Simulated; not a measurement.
A series in volume scale on SnSe

All results are calculated. Periodic Kohn-Sham DFT of a crystal at fixed atoms, scaled to volume_scale times the given cell; pressure positive in compression, energy less spherical unpolarised free atoms, largest_vzz the field gradient of largest size among the nuclei.

The cell before it is scaled or strained (space group Fm-3m, No. 225):
```
SnSe
1.0
      0.0000     3.0100     3.0100
      3.0100     0.0000     3.0100
      3.0100     3.0100     0.0000
Sn Se
1 1
Direct
  0.00000 0.00000 0.00000
  0.50000 0.50000 0.50000
```

Settings of every row: method frozen-core PAW; functional PBE; relativity scalar; k mesh 9x9x9; filling fermi-dirac; smearing width 0.02 eV; wave cutoff 420 eV; paw set soft_2.

Atom start moment: 0 on all atoms.

Limits: small gap, it may come from the mesh.

```csv
row,volume scale,V (Å³/atom),pressure (GPa)
1,0.94,25.635,4.762
2,0.99,26.998,1.574
3,1,27.271,?
4,1.01,27.544,0.515
5,1.06,28.907,-1.695
```

Question: what pressure should row 3 give?

Worked fit of pressure. Take u = (V_r/V)^(2/3) − 1 with V_r = 27.271 Å³ an atom, which is twice the finite (Eulerian) strain; such expansions in the strain, on which the Birch-Murnaghan equation of state is built, carry the rest volume and the bulk modulus. The shown rows have u = 0.04211, 0.00673, -0.00662, -0.0381. Least squares give pressure = 1.0306 + 79.638 × u + 212.89 × u² GPa; a straight line predicts inner rows, each left out in turn, worse (root mean square 0.23 against 0.0046 GPa). The rows lie off it by 0.000, -0.002, 0.002, 0.000. The pressure vanishes at u = -0.0134, or V = 27.83 Å³ an atom, and there the bulk modulus at fixed shape and fractions is B = −V dP/dV = (2/3)(1 + u) dP/du = 48.6 GPa. The withheld row has u = 0, so the fit gives 1.0306 + 79.638 × (0) + 212.89 × (0)² = 1.031 GPa.

The calculation gave 1.03 GPa. The fit lies 0.001 GPa (0.015 % of the column's range) above it, one unit of the last digit.

Timing: 5 timed runs behind this (inputs of 2 atoms) took 2.9 to 12 s of wall time each (median 3 s), on one thread of Intel Xeon Platinum 8488C (Sapphire Rapids). Launch command: `dft run input.yaml --threads 1 --pin off --max-ram 3072MiB --backend cpu --events-out ev --progress --plain --runs-dir out`. The hosts were shared, so the times are rough. The program was a development build.
